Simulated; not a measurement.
**LuCuS2 (P3m1): a single-point run**

Aim: a sound single-point run of LuCuS2 (P3m1). The structure is shown as the input types it.

Method: DFT PBE, scalar-relativistic, plane waves, PAW.

3 further runs of the same task are left out: 3 set aside as unsound or not needed.

## (1) Starting point

The structure is trigonal, space group P3m1 (No. 156). The conventional cell has a = 3.835 Å, b = 3.835 Å, c = 6.050 Å, α = 90.00°, β = 90.00°, γ = 120.00°. Cu (site symmetry 3m) has 4 S at 2.28 to 2.34 Å as nearest neighbours. Around Lu (site symmetry 3m) lie 6 S at 2.62 to 2.74 Å. S (site symmetry 3m) has 1 Cu at 2.28 Å and 3 Lu at 2.62 Å as nearest neighbours. S (site symmetry 3m) is surrounded by 3 Cu at 2.34 Å and 3 Lu at 2.74 Å.

Coordinates:

```
Cu Lu S
1.0
     3.83491    0.00000    0.00000
    -1.91746    3.32113    0.00000
     0.00000    0.00000    6.05012
Cu Lu S
1 1 2
Direct
  0.66667 0.33333 0.39499
  0.33333 0.66667 0.00384
  0.66667 0.33333 0.77216
  0.00000 0.00000 0.27202
```

## (2) The calculation

Input file input.yaml:

```yaml
crystal:
  lattice:
    - [3.834914791826, -7.896961698744e-11, -1.848959071617e-33]
    - [-1.917457395845, 3.32113363111, 9.244795357754e-34]
    - [-2.92834607287e-33, 0.0, 6.050117762241]
  atoms:
    - { symbol: Cu, position: [0.6666666666667, 0.3333333333333, 0.3949888465711] }
    - { symbol: Lu, position: [0.3333333333333, 0.6666666666667, 0.00383750702249] }
    - { symbol: S, position: [0.6666666666667, 0.3333333333333, 0.7721563119432] }
    - { symbol: S, position: [-3.238150488544e-17, -1.850371707601e-17, 0.2720173344632] }
basis:
  ecutwfc: 420
  ecutrho_ratio: 4
kpoints:
  mp_grid: { grid: [8, 8, 4] }
hamiltonian:
  xc: pbe
scf:
  occupations: { method: fixed }
  max_iter: 100
output:
  forces: true
  stress: true
```

Started as:

```console
dft run input.yaml --threads 4 --pin off --max-ram 6144MiB --backend cpu --events-out ev --progress --plain --runs-dir out
```

What happens when this is run?

This run ends as converged. Convergence says nothing about whether the input makes sense.

Fixed occupations are right only where a gap separates filled from empty bands at every k-point. This system has one (1.33 eV on the mesh), so they are sound here.

The occupations need no remedy; a run with other occupations serves as a check.

Run times: of two timed runs behind this (inputs of 4 atoms), the shorter took 1.2 s of wall time and the longer 7.3 s, on 4 threads of Intel Xeon 6975P-C (Granite Rapids). Among them: PBE fixed-volume relaxation, 7.3 s. The hosts were shared, so the times are rough. The program was a development build.
